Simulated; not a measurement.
**TiMo: the effect of functional**

Crystal: TiMo.

```
CELL_PARAMETERS angstrom
1.61454 -2.39148 0.00000
1.61454 2.39148 0.00000
0.00000 0.00000 4.30666
ATOMIC_POSITIONS crystal
Mo 0.00000 0.00000 0.00000
Ti 0.50000 0.50000 0.50000
```

The cell comes from a database or a generator and needn't be the stable form of this composition.

The cell isn't the ideal one: volume scaled by 1.04.

Alike in all runs:

* Program: an electronic-structure code
* Task: single point
* Potentials or basis: built-in PAW
* k mesh: 10 × 10 × 6
* Occupations: fermi-dirac, width 0.05 eV
* Spin: no spin polarisation

```tsv
functional	cutoff	pressure (GPa)
LDA	420 eV (not typed: the program's choice for these potentials)	?
PBEsol	420 eV (not typed: the program's choice for these potentials)	-12.5
r2SCAN	500 eV (not typed: the program's choice for these potentials)	-8.4
```

Problem. What does the run with functional LDA give?

Solution. Pressure -17.0 GPa.

Caveats: the PAW data sets come from PBE, with cores solved anew for the run's functional, which leaves a small shift of forces and pressure.

Runs at the PBE level aren't shown here.

Wall times with 2 atoms in the input: PBEsol single point, 3.2 s; LDA single point, 3.6 s; r2SCAN single point, 9.1 s. They ran on one thread of Intel Xeon at 2.3 GHz. This isn't a like-for-like benchmark. The hosts were shared, so the times are rough. The program was a development build.
